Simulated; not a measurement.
# One structure, 3 elements: YS, YSe, YTe

Plane-wave DFT with scalar-relativistic PAW potentials, cutoff 420 eV, Γ-centred meshes chosen by cell and gap, Gaussian smearing with energies taken to zero width. Every cell was relaxed (cell and atoms) in a run of its own, within the symmetry of its start. Functional: PBEsol.

All members share space group Fm-3m and the same sites; only the element on one set of sites changes (S, Se, Te). Members needn't be the stable form of their composition. Energies over the elements, where given, are against the elements' standard states in the same functional (H₂, N₂, O₂ and halogens uncorrected, Hg as a solid). The first member:

Space group Fm-3m (No. 225). a = 5.460 Å, b = 5.460 Å, c = 5.460 Å, α = 90.00°, β = 90.00°, γ = 90.00°
| atom | site | symmetry | x | y | z |
| --- | --- | --- | --- | --- | --- |
| Y | 4b | m-3m | 0.5000 | 0.0000 | 0.0000 |
| S | 4a | m-3m | 0.0000 | 0.0000 | 0.0000 |

```tsv
compound	V (Å³/atom)	a (Å)	energy over elements (eV/atom)
YS	20.35	5.460	-2.146
YTe	28.09	6.080	-1.380
```

Predict the member with Se.

V (Å³/atom) 23.02, a (Å) 5.689, energy over elements (eV/atom) -1.863. Interpolating linearly in period between S and Te would give 24.22 Å³/atom (5.2 % too large), with -1.763 eV/atom over the elements. Over the whole series the volume grows at each step down the group; all are metallic on the mesh; binding against the elements weakens. Less electronegative, larger anions gain less from charge transfer and lattice energy, in line with the weaker binding.

Spin-orbit coupling is left out, which matters for the bands of heavy elements. Spin polarisation was left out, and a magnetic state may lie lower.

Timing: 7 timed runs behind this (inputs of 2 to 32 atoms) needed 1.7 to 15 s of wall time each (median 6.6 s), on 1 to 8 threads of Arm Neoverse V2 (where recorded). Launch command of the longest: `dft run input.yaml --threads 1 --pin off --max-ram 2560MiB --backend cpu --events-out ev --progress --plain --runs-dir out`. Some hosts were shared with other jobs. The program was a development build.
